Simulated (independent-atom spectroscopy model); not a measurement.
Simulated for a thin foil from relativistic binary-encounter-Bethe cross sections with tabulated yields, Coster-Kronig feeding and branching; no absorption or detector response. Only a fixed set of main lines is modelled (Kα, Kβ; from Sc Lℓ, Lη, Lα, Lβ1-4,6,15, Lγ1-3; from Gd Mα and Mβ, which are rough), and Siegbahn partners within 80 eV are merged at their weighted mean. Lines under 0.5 % are left out. Conditions: 120 keV beam, spectrum up to 40 keV.

Question: Every element of the compound shows at least one peak. Which elements are present, and in what ratio?

```
energy (keV)  relative intensity
       0.446                 4.8
       0.454                 1.6
       0.511                19.0
       0.518                 6.6
       0.525               100.0
       0.590                 1.7
       2.905                 1.8
       3.112                0.53
       3.286                47.0
       3.487                18.4
       3.559                 4.7
       3.714                 5.2
       3.922                 2.1
       4.160                0.91
       4.950                47.1
       5.427                 6.2
      24.002                 3.9
      24.210                 7.3
      27.263                 2.0
```

In this model the signal per atom, relative to the largest, is 1.00 for the peak at 4.950, 0.531 for the peak at 0.525, 0.998 for the peak at 3.286.

Answer: VInO₄. Assignments: 0.446 V Lℓ, 0.454 V Lη, 0.511 V Lα1,2, 0.518 V Lβ1, 0.525 O Kα1,2, 0.590 V Lβ3,4, 2.905 In Lℓ, 3.112 In Lη, 3.286 In Lα1,2, 3.487 In Lβ1, 3.559 In Lβ3,4, 3.714 In Lβ2,15, 3.922 In Lγ1, 4.160 In Lγ2,3, 4.950 V Kα1,2, 5.427 V Kβ1,3, 24.002 In Kα2, 24.210 In Kα1, 27.263 In Kβ1,3. Intensity over signal per atom gives V 47.1/1.00 ≈ 47, O 100.0/0.531 ≈ 190, In 47.0/0.998 ≈ 47, in the ratio 1 : 4 : 1.
